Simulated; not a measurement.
Runs of the program on EuMg2Bi2. It takes space group P-3m1 (No. 164, trigonal). The conventional cell has a = 4.772 Å, b = 4.772 Å, c = 7.837 Å, α = 90.00°, β = 90.00°, γ = 120.00°. Around Bi (site symmetry 3m) lie 4 Mg at 2.92 to 2.96 Å. Around Eu (site symmetry -3m) lie 6 Bi at 3.38 Å. Mg (site symmetry 3m) is surrounded by 4 Bi at 2.92 to 2.96 Å.

```tsv
task	level	spin	cell	k mesh	cutoff (eV)	smearing	points for each segment of the path	gap on the mesh (eV)	pressure (GPa)	moment (μB)	relaxed volume (Å³/atom)	largest force (eV/Å)
single point	PBE	collinear, ferromagnetic start	as given	7 × 7 × 4	420	gaussian 0.012 eV	-	none	1.2	7.00	-	0.18
band structure	r2SCAN	non-collinear, ferromagnetic start, SOC	as given	5 × 5 × 3	500	fermi-dirac 0.05 eV	14	none	(a)	6.99	-	0.04
single point	PBE	collinear, ferromagnetic start	as given	7 × 7 × 4	420	gaussian 0.014 eV	-	none	1.2	7.00	-	0.18
relaxation of cell and atoms	PBE+D3(BJ)	collinear, ferromagnetic start	relaxed	7 × 7 × 4	420	fermi-dirac 0.05 eV	-	-	0.0	7.00	30.11	-
relaxation of cell and atoms	BLYP	collinear, ferromagnetic start	relaxed	7 × 7 × 4	420	fermi-dirac 0.05 eV	-	none	0.0	6.99	33.48	0.01
```

Alike in all rows: potentials or basis built-in PAW.

Estimate the missing entries.

(a) 0.4.

Caveats: without U or exact exchange the f levels are misplaced, which can close gaps and shift moments and volumes; spin-orbit coupling is left out, which moves the levels of the heavy elements (some runs); the PAW data sets come from PBE, with cores solved anew for the run's functional, which leaves a small shift of forces and pressure (some runs); the plane-wave basis is chosen anew once the cell has moved, so the energies of steps on either side of that aren't comparable (some runs); the magnetic or orbital state may not be the lowest (some runs).

A k mesh can miss the band edges, and rows without SOC leave out spin-orbit coupling on Bi, Eu.

A gap of «none» marks a metal or a gap under the smearing width.

Wall time of the runs with 5 atoms in the input: PBE single point (2 runs), 10 to 11 s each; BLYP cell relaxation, 30 s; PBE+D3(BJ) cell relaxation, 33 s; r2SCAN band structure with spin-orbit coupling, 4.6 min. They ran on 2 threads of Intel Xeon 6975P-C (Granite Rapids) or Intel Xeon Platinum 8488C (Sapphire Rapids). Launch command: `dft run input.yaml --threads 2 --pin off --max-ram 5632MiB --backend cpu --events-out ev --progress --plain --runs-dir out`. The times give a sense of scale, and aren't a controlled comparison. The hosts were shared, so the times are rough. The program was a development build.
